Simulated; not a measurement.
Runs of the program on MoS2. The cell holds a slab with vacuum, 6 atoms: a = 3.185 Å, b = 3.185 Å, c = 21.671 Å, α = 90.00°, β = 90.00°, γ = 120.00°.

```tsv
task	level	potentials or basis	cutoff (eV)	smearing	basis error allowed	gap on the mesh (eV)	largest force (eV/Å)
band structure	LDA	all-electron LAPW, scalar-relativistic	242	fermi-dirac 0.05 eV	0.002 eV/atom	1.36	(a)
dielectric tensor	PBEsol	all-electron PAW datasets made for the crystal	340	fixed	-	1.38	-
phonons	PBEsol	all-electron LAPW, scalar-relativistic	258	fermi-dirac 0.05 eV	0.002 eV/atom	1.38	0.13
band structure	r2SCAN	all-electron LAPW, scalar-relativistic	241	fermi-dirac 0.05 eV	0.002 eV/atom	1.47	(b)
```

Alike in all rows: no spin polarisation; cell as given; k mesh 10 × 10 × 2.

Problem. Fill in the values left out.

Solution. (a) 0.38; (b) 0.03.

A k mesh can miss the band edges, and the runs leave out spin-orbit coupling on Mo.

Not every run made on this cell is shown here.

Timing: 4 timed runs behind this took 66 s to 15 min of wall time each, on 4 threads of Intel Xeon at 2.5 GHz (Skylake/Cascade Lake). Of these: LDA band structure (6 atoms), 66 s; PBEsol phonon run, 15 min. Each time covers all that its run computed. The hosts were shared with other jobs. The program was a development build.
